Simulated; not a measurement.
W3N4 (Pm-3m), a vibration from a frozen displacement

These are results of DFT PBE, scalar-relativistic, plane waves, PAW, not measurements. Cutoff 420 eV, Γ-centred 10×10×10 k-points, Gaussian smearing of 0.15 eV. Spin–orbit coupling is left out, which matters for the heavy elements here. No spin polarisation. Energies are free energies at this smearing, counted from the undisturbed cell; pressure is positive in compression.

The starting cell (relaxed at this level; with this scan's settings it stands at -0.2 GPa; it needn't be the usual structure):

```
CELL_PARAMETERS angstrom
4.21614 0.00000 0.00000
0.00000 4.21614 0.00000
0.00000 0.00000 4.21614
ATOMIC_POSITIONS crystal
W 0.50000 0.50000 0.00000
W 0.00000 0.50000 0.50000
W 0.50000 0.00000 0.50000
N 0.50000 0.50000 0.50000
N 0.50000 0.00000 0.00000
N 0.00000 0.50000 0.00000
N 0.00000 0.00000 0.50000
```

Every W atom is moved by x along the Cartesian unit vector (0.000, 1.000, 0.000); the cell and all other atoms stay fixed. The cell's volume is 74.95 Å³; the moved atoms weigh 551.520 u together and the others 56.028 u. Some rows repeat others by symmetry and weren't run.

```
  x (Å)  ΔE (meV/cell) total force on the moved atoms along the move (eV/Å) pressure (GPa)
-0.5000        6537.15                                               42.4393         55.9519
-0.4375        4280.69                                               30.4583         40.6814
-0.3750        2665.51                                               21.5240         28.4176
-0.3125        1555.45                                               14.3461         18.8874
-0.2500         829.38                                                9.2231         11.5776
-0.1875         380.06                                                5.2303          6.2577
-0.1250         143.93                                                2.6283          2.6654
-0.0625          31.63                                                1.0656          0.5289
 0.0000           0.00                                                0.0000         -0.1726
 0.0625          31.63                                               -1.0656          0.5289
 0.1250         143.93                                               -2.6283          2.6654
 0.1875         380.06                                               -5.2303          6.2577
 0.2500         829.38                                               -9.2231         11.5776
 0.3125        1555.45                                              -14.3461         18.8874
 0.3750        2665.51                                              -21.5240         28.4176
 0.4375        4280.69                                              -30.4583         40.6814
 0.5000        6537.15                                              -42.4393         55.9519
```

**Question.** What frequency belongs to this motion?

**Answer.** The force constant is k = −dF/dx = 17.050 eV/Å², from the parabola through x = -0.0625, 0 and 0.0625. In every cell the moved atoms swing against the rest, so the mass is μ = m₁m₂/(m₁ + m₂) = 50.861 u, and ν̃ = 521.5 cm⁻¹ × √(|k|/μ) = 302 cm⁻¹. Steps this long are already anharmonic: the energies of the same points give k = 16.193 eV/Å², so the harmonic k is uncertain by that gap or more. The pattern needn't be a normal mode: ν̃² is then a weighted mean of the squared nonzero frequencies at the zone centre of this cell, so it lies between the lowest and the highest of them.

**Question.** How far does the harmonic law reach?

**Answer.** At x = -0.500 Å, kx²/2 = 2131.20 meV against the computed 6537.15 meV (+206.7 %): the well stiffens in this direction at large amplitude.

**Question.** The pressure changes with x². What does that say about the frequency under compression?

**Answer.** With E = k(V)x²/2, k ∝ V^(−2γ) and x scaling with the cell as V^(1/3), P − P0 = −∂E/∂V = (2γ − 2/3) ΔE/V. At x = 0.0625 Å, V(P − P0) = 74.95 × 0.70150 / 160.2 eV = 328.14 meV and ΔE = 31.63 meV, so γ = 1/3 + V(P − P0)/(2ΔE) = 5.52. This is the Grüneisen parameter of the motion under uniform scaling of the cell: shrinking the cell evenly by 1 % in volume raises the frequency by about 5.52 %. Values this far from the 1 to 3 of most solids mark a soft motion whose force constant is small beside what it shares with volume.

In a metal these slopes depend on the k mesh and the smearing.

Run times: 9 of the runs behind this (PBE single point; inputs of 7 atoms) took 7 to 12 s of wall time each (median 7.7 s), on 2 threads of Intel Xeon 6975P-C (Granite Rapids) or Intel Xeon at 2.5 GHz (Skylake/Cascade Lake). Launch command: `dft run input.yaml --threads 2 --pin off --max-ram 5120MiB --backend cpu --events-out ev --progress --plain --runs-dir out`. The hosts were shared, and the program was a development build.
